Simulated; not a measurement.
Method: DFT PBE, scalar-relativistic, plane waves, PAW. Settings: cutoff 420 eV, Γ-centred meshes spaced at most about 0.3 Å⁻¹, and about 0.25 Å⁻¹ or finer for metals (2π included), Gaussian smearing. No spin polarisation.

These are static total energies at zero pressure.

Two relaxed structures of Cr2B3:

1.

```
Cr B
1.0
     3.99421    0.00000    0.00000
    -1.99711    3.45909    0.00000
     0.00000    0.00000    3.61257
Cr B
2 3
Cartesian
  0.0000 2.3061 0.0000
  1.9971 1.1530 0.0000
  1.9971 0.0000 1.8063
  -0.9986 1.7295 1.8063
  0.9986 1.7295 1.8063
```

2.

```
Cr B
1.0
     3.58711    0.00000    0.00000
     0.00000    7.20288    0.00000
     0.00000    0.00000    3.91278
Cr B
4 6
Direct
  0.00000 0.59097 0.45472
  0.00000 0.08175 0.02693
  0.00000 0.40903 0.95472
  0.00000 0.91825 0.52693
  0.50000 0.22774 0.04062
  0.50000 0.77226 0.54062
  0.50000 0.46278 0.20348
  0.50000 0.00562 0.77431
  0.50000 0.53722 0.70348
  0.50000 0.99438 0.27431
```

Problem. Which would you expect to be lower, and how large is the difference?

Solution. Cell 2 is lower, by 16 meV/atom. Cell 1 has space group P6/mmm (No. 191), 10.0 Å³/atom and no gap on its mesh; cell 2 has space group Pmc2_1 (No. 26), 10.1 Å³/atom and no gap. Cell 1 and cell 2 both hold B–B nets. Even the lower one lies +0.24 eV/atom against the reference forms of the elements (uncorrected), so neither is stable at this level. In cell 1, Cr has 6 B at 2.14 Å and 3 Cr at 2.31 Å; B has 4 B at 2.00 Å and 4 Cr at 2.14 Å. In cell 2, Cr on its first site has 2 B at 2.08 Å, 4 B at 2.24 Å and 3 Cr at 2.35–2.37 Å; Cr on its second site is surrounded by 6 B at 2.08–2.13 Å and 3 Cr at 2.28–2.37 Å; around B on its first site lie 3 B at 1.81–1.91 Å, 2 Cr at 2.08 Å and 2 Cr at 2.24 Å; 2 more sites not described. Origin: cell 1, invented; cell 2, invented, then shaken at random and relaxed again. Shaken at random and relaxed again, cell 1 falls into cell 2, 16 meV/atom lower, so it is a saddle point or a shallow minimum. The lowest form computed isn't among them: it has space group Cmcm (No. 63), 7.8 Å³/atom, is reached from a cell as deposited in COD and lies 0.68 eV/atom below the best shown.

For metals, differences of a few meV/atom aren't resolved. A magnetic state wasn't ruled out in cells without spin, among them Pmc2_1. Cells without such a test can be saddle points. Some types were kept out of the candidates beforehand, so the set may lack a known form.
